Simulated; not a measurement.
Runs of the program on SnPt. The structure is hexagonal, space group P6_3/mmc (No. 194). Conventional cell: a = 4.101 Å, b = 4.101 Å, c = 5.441 Å, α = 90.00°, β = 90.00°, γ = 120.00°. Pt (site symmetry -3m) is surrounded by 2 Pt at 2.72 Å and 6 Sn at 2.73 Å. Sn (site symmetry -6m2) has 6 Pt at 2.73 Å as nearest neighbours.

| level | cell | target pressure (GPa) | gap on the mesh (eV) | pressure (GPa) | relaxed volume (Å³/atom) |
| --- | --- | --- | --- | --- | --- |
| PBEsol | relaxed to 10 GPa | 10 | none | 10.0 | - |
| PBEsol+D3(BJ) | relaxed | - | none | 0.0 | 19.45 |
| PBEsol | relaxed to 20 GPa | 20 | none | 20.0 | - |
| PBEsol | relaxed | 0 | none | 0.0 | (a) |
| PBEsol | relaxed to 2 GPa | 2 | none | 2.0 | - |

Alike in all rows: task relaxation of cell and atoms; potentials or basis built-in PAW; no spin polarisation; k mesh 8 × 8 × 5; cutoff (eV) 420; smearing fermi-dirac 0.05 eV.

**Question.** Estimate the missing entries.

**Answer.** (a) 20.03.

Caveats: the plane-wave basis is chosen anew once the cell has moved, so the energies of steps on either side of that aren't comparable; the PAW data sets come from PBE, with cores solved anew for the run's functional, which leaves a small shift of forces and pressure; pairwise dispersion overbinds metals, which lowers pressure and volume (some runs).

A k mesh can miss the band edges, and the runs leave out spin-orbit coupling on Pt, Sn.

A gap of «none» marks a metal or a gap under the smearing width.

Wall times with 4 atoms in the input: PBEsol cell relaxation (4 runs), 11 to 16 s each; PBEsol+D3(BJ) cell relaxation, 15 s. They ran on 2 threads of Arm Neoverse V2. Launch command: `dft run input.yaml --threads 2 --pin off --max-ram 5632MiB --backend cpu --events-out ev --progress --plain --runs-dir out`. The times give a sense of scale, and aren't a controlled comparison. The hosts were shared, and the program was a development build.
